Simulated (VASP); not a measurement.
ZrPbO3:

```
Pb Zr O
1.0
     4.20893    0.00000    0.00000
     0.00000    4.20893    0.00000
     0.00000    0.00000    4.20893
Pb Zr O
1 1 3
Direct
  0.50000 0.50000 0.50000
  0.00000 0.00000 0.00000
  0.00000 0.50000 0.00000
  0.00000 0.00000 0.50000
  0.50000 0.00000 0.00000
```

The cell is a database's computed one.

| Quantity | Value |
| --- | --- |
| Program | VASP 6.6.1 |
| Task | relaxation of cell and atoms |
| Functional | PBEsol |
| Potentials or basis | VASP PAW PBE potentials, release 64 (Pb_d, Zr_sv, O) |
| Cutoff | 600 eV |
| k mesh | 6 × 6 × 6 |
| Occupations | gaussian, width 0.02 eV |
| Spin | no spin polarisation |

At the start: pressure -7.3 GPa; volume 14.91 Å³/atom.

Problem. How do energy, volume and symmetry change on relaxing?

Solution. Over 5 steps the energy falls by 16.8 meV/atom and the volume is 14.22 Å³/atom (-4.7 %); space group Pm-3m (No. 221, to 0.05 Å).

The path:
```
step  energy change (eV)  largest force (eV/Å)  pressure (GPa)  volume (Å³)
   1              0.0000                0.0000           -7.34        74.56
   2              0.0238                0.0000            9.98        67.43
   3             -0.0839                0.0000           -0.08        71.09
   4             -0.0839                0.0000            0.08        71.02
   5             -0.0839                0.0000           -0.03        71.09
```

Final structure:
```
CELL_PARAMETERS angstrom
4.14251 0.00000 0.00000
0.00000 4.14251 0.00000
0.00000 0.00000 4.14251
ATOMIC_POSITIONS crystal
Pb 0.50000 0.50000 0.50000
Zr 0.00000 0.00000 0.00000
O 0.00000 0.50000 0.00000
O 0.00000 0.00000 0.50000
O 0.50000 0.00000 0.00000
```

Caveat: the PAW data sets were made with another functional, which shifts forces and pressure a little.

The PBEsol cell relaxation behind this (5 atoms in its input) needed 2.2 min on 2 MPI ranks of AMD EPYC 7R43 (Zen 3). Command: `mpirun -np 2 vasp_std > vasp.out`. The host was shared with other jobs, which can slow a run.
